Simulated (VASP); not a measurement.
# Al2O3 (R3m) in VASP: notebook, part 2 of 4

VASP 6.6.1. The steps go on from the part before.

### Step 3. Phonons, LDA

File POSCAR:

```
Al2O3
1.0
    1.5008432480      0.8665122532      5.7667137800
   -1.5008432480      0.8665122532      5.7667137800
    0.0000000000     -1.7330245065      5.7667137800
Al O
2 3
Direct
    0.3067396100      0.3067396100      0.3067396100
    0.8070612800      0.8070612800      0.8070612800
    0.1934948100      0.1934948100      0.1934948100
    0.4178758700      0.4178758700      0.4178758700
    0.9718274100      0.9718274100      0.9718274100
```

File INCAR.step1:

```
SYSTEM = Al2O3
  PREC = Accurate
  ENCUT = 600
  EDIFF = 1E-8
  ISMEAR = 0
  SIGMA = 0.02
  LREAL = .False.
  LASPH = .True.
  NELM = 80
  ALGO = Fast
  ISIF = 3
  LWAVE = .False.
  LCHARG = .False.
  GGA = CA
  IBRION = 2
  NSW = 40
  EDIFFG = -0.002
```

File INCAR.step2:

```
SYSTEM = Al2O3
  PREC = Accurate
  ENCUT = 600
  EDIFF = 1E-8
  ISMEAR = 0
  SIGMA = 0.02
  LREAL = .False.
  LASPH = .True.
  NELM = 80
  ALGO = Fast
  ISIF = 2
  LWAVE = .False.
  LCHARG = .False.
  GGA = CA
  IBRION = 6
  NFREE = 2
  POTIM = 0.015
  NSW = 1
```

File KPOINTS:

```
regular mesh
0
Gamma
  7 7 7
  0 0 0
```

Potentials or basis: VASP PAW LDA potentials, release 64 (Al, O).

Started as:

```
$ cat potpaw_LDA.64/Al/POTCAR potpaw_LDA.64/O/POTCAR > POTCAR
$ cp INCAR.step1 INCAR
$ mpirun -np 1 vasp_std > vasp.out
$ cp CONTCAR POSCAR
$ cp INCAR.step2 INCAR
$ mpirun -np 1 vasp_std > vasp.out
```

OUTCAR:

```text
SYSTEM = Al2O3
   PREC = Accurate
   ENCUT = 600
   EDIFF = 1E-8
   ISMEAR = 0
   LREAL = .False.
   LASPH = .True.
   NELM = 80
   ISIF = 2
   GGA = CA
   IBRION = 6
   NFREE = 2
   POTIM = 0.015
   NSW = 1

 ion  position               nearest neighbor table
   1  0.307  0.307  0.307-   5 1.73   5 1.73   5 1.73   4 1.91   3 1.94   2 3.33   2 3.33   2 3.33
                             2 3.35   2 3.35   2 3.35
   2  0.807  0.807  0.807-   3 1.95   3 1.95   3 1.95   4 1.97   4 1.97   4 1.97   1 3.33   1 3.33
                             1 3.33   1 3.35   1 3.35   1 3.35
   3  0.194  0.194  0.194-   1 1.94   2 1.95   2 1.95   2 1.95
   4  0.418  0.418  0.418-   1 1.91   2 1.97   2 1.97   2 1.97
   5  0.972  0.972  0.972-   1 1.73   1 1.73   1 1.73

  LATTYP: Found a trigonal (rhomboedric) cell.
 ALAT       =     5.9715982375
 COS(alpha) =     0.8744707498

  Lattice vectors:

 A1 = (   1.4960566907,   0.8637487330,   5.7162695891)
 A2 = (  -1.4960566907,   0.8637487330,   5.7162695891)
 A3 = (   0.0000000000,  -1.7274974662,   5.7162695891)

Analysis of symmetry for initial positions (statically):
=====================================================================
 Subroutine PRICEL returns:
 Original cell was already a primitive cell.

 Routine SETGRP: Setting up the symmetry group for a
 trigonal (rhombohedral) supercell.

 Subroutine GETGRP returns: Found  6 space group operations
 (whereof  6 operations were pure point group operations)
 out of a pool of 12 trial point group operations.

The static configuration has the point symmetry C_3v.

Analysis of symmetry for dynamics (positions and initial velocities):
=====================================================================
 Subroutine PRICEL returns:
 Original cell was already a primitive cell.

 Routine SETGRP: Setting up the symmetry group for a
 trigonal (rhombohedral) supercell.

 Subroutine GETGRP returns: Found  6 space group operations
 (whereof  6 operations were pure point group operations)
 out of a pool of 12 trial point group operations.

The dynamic configuration has the point symmetry C_3v.

 Subroutine INISYM returns: Found  6 space group operations
 (whereof  6 operations are pure point group operations),
 and found     1 'primitive' translations

----------------------------------------------------------------------------------------

                                     Primitive cell

  volume of cell :      44.3200

  direct lattice vectors                    reciprocal lattice vectors
     1.496056691  0.863748733  5.716269589     0.334211934  0.192957350  0.058313088
    -1.496056691  0.863748733  5.716269589    -0.334211934  0.192957350  0.058313088
     0.000000000 -1.727497466  5.716269589     0.000000000 -0.385914700  0.058313088

  length of vectors
     5.971598238  5.971598238  5.971598238     0.390295493  0.390295493  0.390295493

  position of ions in fractional coordinates (direct lattice)
     0.306636668  0.306636668  0.306636668
     0.807037032  0.807037032  0.807037032
[... 140 lines left out ...]
  --------------------------------------------------------------------------------------
  -------------------------------------------------------------------------------------
  Total        0.0050670      0.0050670      0.0069400      0.0000000     -0.0000000     -0.0000000
  in kB        0.1831745      0.1831745      0.2508812      0.0000000     -0.0000000     -0.0000000
  external PRESSURE =       0.2057434 kB  Pullay stress =       0.0000000 kB
[... 98 lines left out ...]
  FREE ENERGIE OF THE ION-ELECTRON SYSTEM (eV)
  ---------------------------------------------------
  free  energy   TOTEN  =       -40.9729250259 eV

  energy  without entropy=      -40.9729250259  energy(sigma->0) =      -40.97292503

[... ionic steps 4 to 18 ...]

--------------------------------------- Ionic step       19  -------------------------------------------

 number of electron      24.0000000 magnetization

------------------------ aborting loop because EDIFF is reached ----------------------------------------
[... 73 lines left out ...]
--------------------------------------- Ionic step       21  -------------------------------------------

 number of electron      23.9999998 magnetization

 Free energy of the ion-electron system (eV)
  ---------------------------------------------------
  ext. energy  EPLUGINS =         0.00000000
  ---------------------------------------------------
  free energy    TOTEN  =       -40.97502868 eV

  energy without entropy =      -40.97502868  energy(sigma->0) =      -40.97502868

 E-fermi :   6.3785     XC(G=0): -11.9119

 val. band max:        6.2082800108   @ k =   0.0000   0.0000   0.0000
 cond. band min:      10.5422005061   @ k =   0.0000   0.0000   0.0000
 fundamental gap:      4.3339204954
 Fermi energy:         6.3785206779

 k-point     1 :       0.0000    0.0000    0.0000
  band No.  band energies     occupation
      1     -13.5052      2.00000
      2     -11.6630      2.00000
      3     -10.5096      2.00000
      4       1.0751      2.00000
      5       1.6620      2.00000
      6       2.2923      2.00000
[... 433 lines left out ...]
      3     -10.1180      2.00000
      4       0.1378      2.00000
      5       0.9206      2.00000
      6       1.6482      2.00000
[... 8 lines left out ...]
     15      15.6944      0.00000
     16      17.4101      0.00000

 [... further k-points ...]

------------------------ aborting loop because EDIFF is reached ----------------------------------------

  FORCE on cell =-STRESS in cart. coord.  units (eV):
  Direction    XX          YY          ZZ          XY          YZ          ZX
  --------------------------------------------------------------------------------------
  -------------------------------------------------------------------------------------
  Total        0.0061356      0.0061356      0.0008835      0.0000000     -0.0000000      0.0000000
  in kB        0.2218030      0.2218030      0.0319381      0.0000000     -0.0000000      0.0000000
  external PRESSURE =       0.1585147 kB  Pullay stress =       0.0000000 kB
[... 20 lines left out ...]
  FREE ENERGIE OF THE ION-ELECTRON SYSTEM (eV)
  ---------------------------------------------------
  free  energy   TOTEN  =       -40.9750286830 eV

  energy  without entropy=      -40.9750286830  energy(sigma->0) =      -40.97502868

 INTERNAL STRAIN TENSORS FROM DISPLACED ATOMS
 ============================================

 INTERNAL STRAIN TENSOR FOR ION    1 for displacements in x,y,z  (eV/Angst):
          X           Y           Z          XY          YZ          ZX
  --------------------------------------------------------------------------------
  x     0.00000     0.00000     0.00000    20.29039    -0.00000    -0.48584
  y    20.29039   -20.29039    -0.00000     0.00000    -0.48584    -0.00000
  z    -1.07470    -1.07470     3.02188     0.00000    -0.00000     0.00000

 INTERNAL STRAIN TENSOR FOR ION    5 for displacements in x,y,z  (eV/Angst):
          X           Y           Z          XY          YZ          ZX
  --------------------------------------------------------------------------------
  x     0.00000     0.00000     0.00000   -26.65820     0.00000    -0.34414
  y   -26.65820    26.65820    -0.00000     0.00000    -0.34414     0.00000
  z    -0.05524    -0.05524     0.45680     0.00000    -0.00000     0.00000

 Eigenvectors and eigenvalues of the dynamical matrix
 ----------------------------------------------------

   1 f  =   26.205744 THz   164.655546 2PiTHz  874.129532 cm-1   108.378201 meV
             X         Y         Z           dx          dy          dz
      0.000000 -0.000000  5.258454    -0.590335    0.000000    0.000000
      0.000000 -0.000000 13.839724     0.005140   -0.000000    0.000000
      0.000000 -0.000000  3.319331    -0.018071    0.000000    0.000000
      0.000000 -0.000000  7.166897    -0.028424    0.000000    0.000000
      0.000000 -0.000000 16.665915     0.806439   -0.000000    0.000000
[... 105 lines left out ...]
  15 f/i=    0.002002 THz     0.012578 2PiTHz    0.066772 cm-1     0.008279 meV
             X         Y         Z           dx          dy          dz
      0.000000 -0.000000  5.258454     0.000000   -0.000000    0.514482
      0.000000 -0.000000 13.839724     0.000000   -0.000000    0.514503
      0.000000 -0.000000  3.319331     0.000000   -0.000000    0.396098
      0.000000 -0.000000  7.166897     0.000000   -0.000000    0.396124
      0.000000 -0.000000 16.665915     0.000000   -0.000000    0.395964

 ELASTIC MODULI CONTR FROM IONIC RELAXATION (kBar)
 Direction    XX          YY          ZZ          XY          YZ          ZX
 --------------------------------------------------------------------------------
 XX       -1018.4295    902.5239     44.4429     -0.0000    -58.4412     -0.0000
 YY         902.5239  -1018.4295     44.4429      0.0000     58.4412      0.0000
 ZZ          44.4429     44.4429    -50.7359     -0.0000      0.0000      0.0000
 XY          -0.0000      0.0000     -0.0000   -960.4767     -0.0000    -58.4412
 YZ         -58.4412     58.4412      0.0000     -0.0000    -51.5190     -0.0000
 ZX          -0.0000      0.0000      0.0000    -58.4412     -0.0000    -51.5190
 --------------------------------------------------------------------------------
```

Wall time 31 min (1 thread of Intel Xeon 6975P-C (Granite Rapids), shared host); peak memory 0.43 GiB.

What came out:

- Relaxed volume: 8.86 Å³/atom
- Relaxed cell: a = 5.972 Å, b = 5.972 Å, c = 5.972 Å, α = 29.02°, β = 29.02°, γ = 29.02°
- Space group after relaxing (to 0.05 Å): R3m (No. 160)
- Highest phonon frequency at Γ, LO-TO splitting left out: 874 cm⁻¹

The path:
| step | energy change (eV) | largest force (eV/Å) | pressure (GPa) | volume (Å³) |
| --- | --- | --- | --- | --- |
| 1 | 0.0000 | 0.0204 | -3.36 | 45.00 |
| 2 | -0.0025 | 0.0505 | 3.09 | 43.78 |
| 3 | -0.0075 | 0.0308 | 0.11 | 44.32 |
| 4 | -0.0079 | 0.0229 | 0.00 | 44.32 |
| 5 | -0.0079 | 0.0229 | 0.01 | 44.32 |
| 6 | -0.0079 | 0.0072 | 0.00 | 44.32 |
| 7 | -0.0079 | 0.0051 | 0.00 | 44.32 |
| 8 | -0.0079 | 0.0027 | 0.00 | 44.32 |
| 9 | -0.0079 | 0.0027 | 0.00 | 44.32 |
| 10 | -0.0079 | 0.0018 | 0.00 | 44.32 |

Final structure:
```cif
data_structure
_symmetry_space_group_name_H-M 'P 1'
_symmetry_Int_Tables_number 1
_cell_length_a 5.9716
_cell_length_b 5.9716
_cell_length_c 5.9716
_cell_angle_alpha 29.018
_cell_angle_beta 29.018
_cell_angle_gamma 29.018
_cell_volume 44.32
loop_
_atom_site_label
_atom_site_type_symbol
_atom_site_fract_x
_atom_site_fract_y
_atom_site_fract_z
_atom_site_occupancy
Al1 Al 0.30664 0.30664 0.30664 1
Al2 Al 0.80704 0.80704 0.80704 1
O1 O 0.19356 0.19356 0.19356 1
O2 O 0.41792 0.41792 0.41792 1
O3 O 0.97184 0.97184 0.97184 1
```

Phonon frequencies in cm⁻¹ (negative: imaginary):
```csv
q point,frequencies
"(0.000, 0.000, 0.000)",0 0 0 232 232 303 423 423 435 435 450 689 702 874 874
```

(Continued in part 3 of 4.)
